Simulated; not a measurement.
FeO (Wuestite):

```
Fe O
1.0
     1.51882    0.87689    2.51958
    -1.51882    0.87689    2.51958
     0.00000   -1.75378    2.51958
Fe O
1 1
Direct
  0.00000 0.00000 0.00000
  0.50000 0.50000 0.50000
```

Base run:

- Program: an electronic-structure code
- Functional: r2SCAN
- Potentials or basis: all-electron LAPW, scalar-relativistic
- Cutoff: 348 eV
- Density cutoff: 1392 eV
- Basis error allowed: 0.001 eV/atom
- k mesh: 11 × 11 × 11
- Occupations: fermi-dirac, width 0.05 eV
- Spin: collinear spin, ferromagnetic start
- Starting moments: [3.0, 0.0] μB

Its results: pressure -5.3 GPa; net moment 4.00 μB per cell; site moments Fe +3.68; O +0.28 μB.

After a change of settings the same cell gave: pressure -16.4 GPa; net moment 4.00 μB per cell; site moments Fe +3.59; O +0.34 μB. Which change was it?
A. functional from r2SCAN to PBEsol; potentials or basis from all-electron LAPW, scalar-relativistic to all-electron PAW datasets made for the crystal
B. functional from r2SCAN to LDA
C. functional from r2SCAN to PBEsol
D. functional from r2SCAN to PBE

B.

Caveats: a cell with one magnetic atom can't hold antiferromagnetic order, which such compounds often take.

Not every run made on this cell is shown here.

Time and hardware: 11 timed runs behind this (inputs of 2 atoms) took 18 s to 4.1 min of wall time each (median 26 s), on 2 threads of various Arm Neoverse and Intel Xeon processors. For example: LDA band structure, 18 s; r2SCAN band structure, 3.9 min. Each time covers all that its run computed. The hosts were shared with other jobs. The program was a development build.
